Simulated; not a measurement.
A run of the program:

File input.yaml:

```yaml
crystal:
  lattice:
    - [7.17865, -2.00995, 0.0]
    - [7.17865, 2.00995, 0.0]
    - [-0.8811692412, 0.0, 9.859702925]
  atoms:
    - { symbol: Te, position: [0.6256, 0.6256, 0.9645] }
    - { symbol: Te, position: [0.3744, 0.3744, 0.0355] }
    - { symbol: Te, position: [0.2223, 0.2223, 0.661] }
    - { symbol: Te, position: [0.7777, 0.7777, 0.339] }
    - { symbol: Te, position: [0.9711, 0.9711, 0.7132] }
    - { symbol: Te, position: [0.0289, 0.0289, 0.2868] }
    - { symbol: As, position: [0.3867, 0.3867, 0.5594] }
    - { symbol: As, position: [0.6133, 0.6133, 0.4406] }
    - { symbol: As, position: [0.7974, 0.7974, 0.8592] }
    - { symbol: As, position: [0.2026, 0.2026, 0.1408] }
hamiltonian:
  xc: pbe
  pseudopotentials: { kind: paw }
kpoints:
  mp_grid: { grid: [5, 5, 3] }
scf:
  occupations: { method: fermi_dirac, width: 0.05 }
output:
  forces: true
  stress: true
  eigenvalues: true
relax:
  f_tol: 0.01
  max_steps: 40
  cell: { stress_tol: 0.05, p_target: 30.0 }
```

Potentials or basis: built-in PAW.

The run is started by

```bash
$ dft run input.yaml --threads 4 --pin off --max-ram 11264MiB --backend cpu --events-out ev --progress --plain --runs-dir out
```

Hardware: 4 threads of Arm Neoverse V2, on a shared host.

Question: How long does it take, and how much memory?

Answer: Run time: 3.1 min on 4 threads of Arm Neoverse V2, with other jobs on the host, peak memory 1.2 GiB. Counts: scf iterations 131, plane waves 3891, k points 24, bands 94, ion steps 20.
